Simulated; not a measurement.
**ZnSe: random displacements**

Level of theory: DFT PBE, scalar-relativistic, plane waves, PAW. Settings: plane waves to 300 eV, k-mesh 4×4×4 (Γ-centred), Gaussian smearing 0.05 eV. The mesh is coarse. The cutoff lies under the one recommended for these potentials. No spin polarisation. Energies are free energies at this smearing, counted from the undisturbed cell; pressure is positive in compression.

The starting cell (as given, not relaxed at this level):

```yaml
crystal:
  lattice:
    - [5.66760, 0.00000, 0.00000]
    - [0.00000, -5.66760, 0.00000]
    - [0.00000, 0.00000, -5.66760]
  atoms:
    - { symbol: Zn, position: [0.00000, 0.50000, 0.50000] }
    - { symbol: Zn, position: [0.50000, 0.00000, 0.50000] }
    - { symbol: Zn, position: [0.50000, 0.50000, 0.00000] }
    - { symbol: Zn, position: [0.00000, 0.00000, 0.00000] }
    - { symbol: Se, position: [0.75000, 0.75000, 0.75000] }
    - { symbol: Se, position: [0.25000, 0.25000, 0.75000] }
    - { symbol: Se, position: [0.25000, 0.75000, 0.25000] }
    - { symbol: Se, position: [0.75000, 0.25000, 0.25000] }
```

The atoms are displaced (Å, in the unstrained cell):

| atom | ux | uy | uz |
| --- | --- | --- | --- |
| Zn1 | 0.010 | -0.016 | 0.123 |
| Zn2 | 0.237 | -0.131 | -0.125 |
| Zn3 | -0.131 | -0.058 | 0.154 |
| Zn4 | -0.056 | 0.466 | -0.354 |
| Se5 | -0.095 | -0.127 | 0.348 |
| Se6 | 0.127 | -0.278 | -0.041 |
| Se7 | 0.071 | 0.064 | 0.115 |
| Se8 | -0.162 | 0.081 | -0.221 |

Strain (Voigt, engineering shear): (-0.0202, -0.0035, 0.0046, 0.0077, 0.0248, 0.0001).

Q: What are the energy change, the stress and the forces?

A: ΔE = 583.6 meV/atom; stress (xx, yy, zz, yz, xz, xy; compression positive) (14.90, 16.77, 13.24, -6.15, -5.55, 1.92) GPa; gap on the mesh 0.99 eV.
```tsv
atom	Fx (eV/Å)	Fy	Fz
Zn1	0.19	0.18	-0.38
Zn2	-6.04	-2.27	-0.22
Zn3	3.40	-2.13	-2.20
Zn4	-4.19	-3.41	3.00
Se5	3.95	4.91	-4.82
Se6	-3.33	4.15	2.95
Se7	3.23	1.38	-3.16
Se8	2.80	-2.81	4.82
```

Cost: 1 run of about 0.73 core-minutes, on Intel Xeon Processor @ 2.50GHz (Skylake/Cascade Lake) (shared hosts).